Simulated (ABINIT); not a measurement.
Runs of ABINIT 10.8.3 (patched build) on Li2S. Symmetry: Fm-3m, No. 225, cubic system. The conventional cell has a = 5.689 Å, b = 5.689 Å, c = 5.689 Å, α = 90.00°, β = 90.00°, γ = 90.00°. Around S (site symmetry m-3m) lie 8 Li at 2.46 Å. Li (site symmetry -43m) has 4 S at 2.46 Å as nearest neighbours. 

```tsv
task	level	potentials or basis	k mesh	cutoff (eV)	fine-grid cutoff	dispersion computed by	gap on the mesh (eV)	pressure (GPa)	V0 of scaled cells (Å³/atom)	B0 (GPa)
single point	PBEsol	JTH PAW PBE v2.0	5 × 5 × 5	544	1088.46 eV	-	3.50	(b)	-	-
band structure	LDA-PZ	JTH PAW LDA v2.0	8 × 8 × 8	544	1088.46 eV	-	3.16	-2.9	-	-
single point	LDA	JTH PAW LDA v2.0	6 × 6 × 6	544	1088.46 eV	-	3.16	-2.9	-	-
equation of state	PBE+D4	JTH PAW PBE v2.0	8 × 8 × 8	544	1088.46 eV	dftd4 4.3.1	-	-	15.02	44
equation of state	RPBE+D3	JTH PAW PBE v2.0	8 × 8 × 8	544	1088.46 eV	simple-dftd3 1.7.0	-	-	(a)	41
single point	PBE	JTH PAW PBE v2.0	6 × 6 × 6	544	1088.46 eV	-	3.38	0.0	-	-
band structure	PBE	SG15 NC PBE v1.2	8 × 8 × 8	1007	-	-	3.40	0.4	-	-
equation of state	BP86	JTH PAW PBE v2.0	8 × 8 × 8	544	1088.46 eV	-	-	-	15.79	37
```

Alike in all rows: no spin polarisation; cell as given; smearing fermi-dirac 0.05 eV.

Q: Estimate the missing entries.

A: (a) 14.88; (b) -1.1.

Caveats: the PAW data sets were made with another functional, which shifts forces and pressure a little (some runs); pressures at fixed basis lie under the slope of the energies (some runs); an odd mesh through Γ misses points on the zone boundary, where band edges often lie (some runs).

Not every run made on this cell is shown here.

Run times: 8 timed runs behind this (inputs of 3 atoms) needed 6 s to 1.7 min of wall time each (median 58 s), on one thread of various Arm Neoverse and Intel Xeon processors. For example: LDA single point, 6 s; PBE single point, 7.4 s; LDA-PZ band structure, 31 s; PBE band structure, 84 s; RPBE+D3 equation of state, 93 s; PBE+D4 equation of state, 1.7 min. This isn't a like-for-like benchmark. The hosts were shared with other jobs, which can slow a run.
